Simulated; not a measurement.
Li2HfN2:

```xyz
5
Lattice="3.2371 0.0000 0.0000 -1.6186 2.8034 0.0000 0.0000 0.0000 5.4236" Properties=species:S:1:pos:R:3 pbc="T T T"
Hf    0.0000    0.0000    0.0000
N     0.0000    1.8690    1.1965
N     1.6186    0.9345    4.2271
Li    0.0000    1.8690    3.3475
Li    1.6186    0.9345    2.0761
```

The cell comes from a database or a generator and needn't be the stable form of this composition.

```yaml
Program: an electronic-structure code
Task: single point
Functional: PBE
Potentials_or_basis: built-in PAW
Cutoff: "420 eV (not typed: the program's choice for these potentials)"
k_mesh: 9 × 9 × 5
Occupations: fermi-dirac, width 0.05 eV
Spin: no spin polarisation
```

On this cell: pressure 4.0 GPa; largest force 0.301 eV/Å; band gap on the k mesh 1.92 eV, indirect (least direct gap 2.78 eV).

The same run follows on a disturbed copy (atoms moved at random, drawn with an rms of 0.05 Å):

```xyz
5
Lattice="3.2371 0.0000 0.0000 -1.6186 2.8034 0.0000 0.0000 0.0000 5.4236" Properties=species:S:1:pos:R:3 pbc="T T T"
Hf   -0.0471    0.0915   -0.0021
N     0.0050    1.8743    1.2134
N     1.6443    0.9147    4.1989
Li   -0.0031    1.8834    3.3566
Li    1.6611    0.9229    2.0345
```

Problem. What does the disturbed cell give?

Solution. The energy moves by +9.6 meV/atom; pressure 4.0 GPa; largest force 0.635 eV/Å; band gap on the k mesh 1.92 eV, indirect (least direct gap 2.71 eV).

Forces on the atoms (eV/Å):
```
Hf   0.383 -0.487 -0.138
N    0.123  0.055 -0.110
N   -0.343  0.332  0.071
Li   0.097 -0.058 -0.178
Li  -0.261  0.158  0.354
```

Stress tensor (GPa, compression positive):
```
 3.74 -0.37  0.69
-0.37  4.10 -0.18
 0.69 -0.18  4.11
```

Caveats: odd divisions of the mesh miss points on the zone boundary, where band edges often lie, so the gap on the mesh can be too wide; spin-orbit coupling is left out, which moves the levels of the heavy elements.

A k mesh can miss the band edges.

Timing: of two timed runs behind this (PBE single point; inputs of 5 atoms), the shorter took 0.96 s of wall time and the longer 5.5 s, on 2 threads of Intel Xeon 6975P-C (Granite Rapids). Launch command: `dft run input.yaml --threads 2 --pin off --max-ram 5120MiB --backend cpu --events-out ev --progress --plain --runs-dir out`. The hosts were shared, and the program was a development build.
